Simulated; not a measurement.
# YFeSi: a relaxation

Aim: a sound relaxation of YFeSi. The structure is shown as the input types it.

Method: DFT PBEsol, scalar-relativistic, plane waves, PAW; settings changed (as first typed).

### Step 1. Starting point

The structure is tetragonal, space group P4/nmm (No. 129). The conventional cell has a = 3.987 Å, b = 3.987 Å, c = 6.464 Å, α = 90.00°, β = 90.00°, γ = 90.00°. Around Fe (site symmetry -4m2) lie 4 Si at 2.30 Å. Around Y (site symmetry 4mm) lie 4 Fe at 2.85 Å and 6 Si at 2.96 to 3.28 Å. Around Si (site symmetry 4mm) lie 4 Fe at 2.30 Å and 6 Y at 2.96 to 3.28 Å.

Structure file:

```
CELL_PARAMETERS angstrom
3.98662 0.00000 0.00000
0.00000 3.98662 0.00000
0.00000 0.00000 6.46425
ATOMIC_POSITIONS crystal
Fe 0.00000 0.00000 0.00000
Fe 0.50000 0.50000 0.00000
Y 0.50000 0.00000 0.68473
Y 0.00000 0.50000 0.31527
Si 0.50000 0.00000 0.17796
Si 0.00000 0.50000 0.82204
```

### Step 2. Running it

input.yaml

```yaml
crystal:
  lattice:
    - [3.9866208181, 0.0, 0.0]
    - [0.0, 3.9866208181, 0.0]
    - [0.0, 0.0, 6.4642464192]
  atoms:
    - { symbol: Fe, position: [0.0, 0.0, 0.0] }
    - { symbol: Fe, position: [0.5, 0.5, 0.0] }
    - { symbol: "Y", position: [0.5, 0.0, 0.684725886] }
    - { symbol: "Y", position: [0.0, 0.5, 0.315274114] }
    - { symbol: Si, position: [0.5, 0.0, 0.1779609949] }
    - { symbol: Si, position: [0.0, 0.5, 0.8220390051] }
basis:
  ecutwfc: 420
kpoints:
  mp_grid: { grid: [8, 8, 6] }
hamiltonian:
  xc: pbesol
scf:
  occupations: { method: gaussian, width: 0.05 }
  max_iter: 50
output:
  forces: true
  eigenvalues: true
  stress: true
relax:
  adjacent_minimum: "off"
  f_tol: 0.01
  max_steps: 50
  cell: { stress_tol: 0.1 }
magnetization:
  spin_polarized: true
  initial_magnetization: 40
```

On the command line:

```console
> dft run input.yaml --threads 8 --pin off --max-ram 14336MiB --backend cpu --events-out ev --progress --plain --runs-dir out
```

What happens when this is run?

This run ends as converged, with warnings (given moment on shells, seeded moment not kept). Its log warns: «where an SCF of this run starts from atoms to list the orders of its open shells, Fe (sites 0, 1, from 0) starts with 4.00 μB on its 3d shell ...»

In the input, magnetization.spin_polarized is true; magnetization.initial_magnetization is 40. A typed moment is only a start; here the run ends at the energy of the run without it (within 1 meV an atom), so the result stands.

No remedy is needed.

Timing: of two timed runs behind this (inputs of 6 atoms), the shorter took 3.6 s of wall time and the longer 14 s, on 8 threads of AMD EPYC 9R45 (Zen 5). Among them: PBEsol cell relaxation, 3.6 s. The hosts were shared with other jobs. The program was a development build.
